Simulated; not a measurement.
ZnPt: pressure against volume scale

All results are calculated. Periodic Kohn-Sham DFT of a crystal at fixed atoms, scaled to volume_scale times the given cell; pressure positive in compression, energy less spherical unpolarised free atoms, largest_vzz the field gradient of largest size among the nuclei.

The cell before it is scaled or strained (space group P4/mmm, No. 123):
```
ZnPt
1.0
      2.8640     0.0000     0.0000
      0.0000     2.8640     0.0000
      0.0000     0.0000     3.5100
Zn Pt
1 1
Direct
  0.50000 0.50000 0.50000
  0.00000 0.00000 0.00000
```

Settings of every row: method frozen-core PAW; functional PBE; relativity scalar; k mesh 14x14x12; filling fermi-dirac; smearing width 0.03 eV; wave cutoff 420 eV; paw set soft_2.

Atom start moment: 0 on all atoms.

Limits: field gradient without spin-orbit coupling on heavy atoms; no gap: field gradients move with the k mesh; no spin-orbit coupling on heavy atoms.

```
row  volume scale  V (Å³/atom)  pressure (GPa)  largest V_zz (1e21 V/m^2)
  1        0.9405       13.539          15.967                     18.492
  2          0.98       14.107               ?                          ?
  3             1       14.395           2.484                      16.44
  4          1.02       14.683          -1.058                     15.721
  5          1.06       15.259          -6.953                     14.252
```

Question: what pressure should row 2 give?

Worked fit of pressure. Take u = (V_r/V)^(2/3) − 1 with V_r = 14.539 Å³ an atom, which is twice the finite (Eulerian) strain; such expansions in the strain, on which the Birch-Murnaghan equation of state is built, carry the rest volume and the bulk modulus. The shown rows have u = 0.04865, 0.00666, -0.00655, -0.03171. Least squares give pressure = 0.6569 + 269.414 × u + 930.41 × u² GPa; a straight line predicts inner rows, each left out in turn, worse (root mean square 0.95 against 0.019 GPa). The rows lie off it by 0.001, -0.008, 0.010, -0.002 (root mean square 0.0065 GPa). The pressure vanishes at u = -0.0025, or V = 14.59 Å³ an atom, and there the bulk modulus at fixed shape and fractions is B = −V dP/dV = (2/3)(1 + u) dP/du = 176 GPa. Letting shape and atoms relax would as a rule lower it, by much in layered, chain or molecular crystals. The withheld row has u = 0.02031, so the fit gives 0.6569 + 269.414 × (0.02031) + 930.41 × (0.02031)² = 6.512 GPa.

The calculation gave 6.487 GPa. The fit lies 0.025 GPa (0.11 % of the column's range) above it; its largest miss of a shown row is 0.010 GPa.

The other values of row 2: largest V_zz 17.161 1e21 V/m^2.

Cost: 5 timed runs behind this (inputs of 2 atoms) took 6 to 22 s of wall time each (median 6.4 s), on one thread (processor not recorded). The program was a development build.
